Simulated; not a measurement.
## Rigid cleavage in Tl3VSe4

Computed with DFT PBE+D3(BJ), scalar-relativistic, plane waves, PAW. Settings: plane waves to 420 eV, k-mesh 4×4×3 (Γ-centred), Gaussian smearing 0.05 eV. Spin–orbit coupling is left out, which matters for the heavy elements here. No spin polarisation. Energies are free energies at this smearing, counted from the undisturbed cell; pressure is positive in compression.

The starting cell (relaxed at this level; it needn't be the usual structure):

```
V Tl Se
1.0
    -3.85732    3.85732   -3.85732
    -3.85732   -3.85732    3.85732
     0.00000    7.71463    7.71463
V Tl Se
2 6 8
Direct
  0.00000 0.00000 0.91430
  0.50000 0.50000 0.41430
  0.75000 0.25000 0.16430
  0.25000 0.75000 0.66430
  0.25000 0.75000 0.16430
  0.75000 0.25000 0.66430
  0.50000 0.50000 0.91430
  0.00000 0.00000 0.41430
  0.67138 0.67138 0.24292
  0.17138 0.17138 0.74292
  0.17138 0.17138 0.08568
  0.67138 0.67138 0.58568
  0.65724 0.00000 0.91430
  0.15724 0.50000 0.41430
  0.00000 0.65724 0.91430
  0.50000 0.15724 0.41430
```

The cut lies on the cell's a–b face, a (0 1 1) plane (indices in the standard cell, whose axes needn't be the Cartesian ones shown) of area 42.08 Å², between layers 1.87 Å apart. Vector c is lengthened by d along the normal with the atoms' Cartesian places fixed: one unrelaxed cut a cell.

```csv
d (Å),energy (J/m²),traction dE/dd (GPa),gap on the mesh (eV)
0.00,0.00,0.0,1.53
0.50,0.32,9.6,0.97
1.00,?,9.0,?
2.00,1.47,4.3,0.00
3.00,1.73,1.5,0.00
6.00,1.87,0.1,0.00
```

Where the gap reads zero the k-mesh, chosen for the insulator, is on the coarse side.

Problem. Give the withheld values.

Solution. energy (J/m²) at d (Å) = 1.00: 0.80; gap on the mesh (eV) at d (Å) = 1.00: 0.49.

Cost: 6 runs of about 18 core-minutes in all, on Arm Neoverse V2 (shared hosts).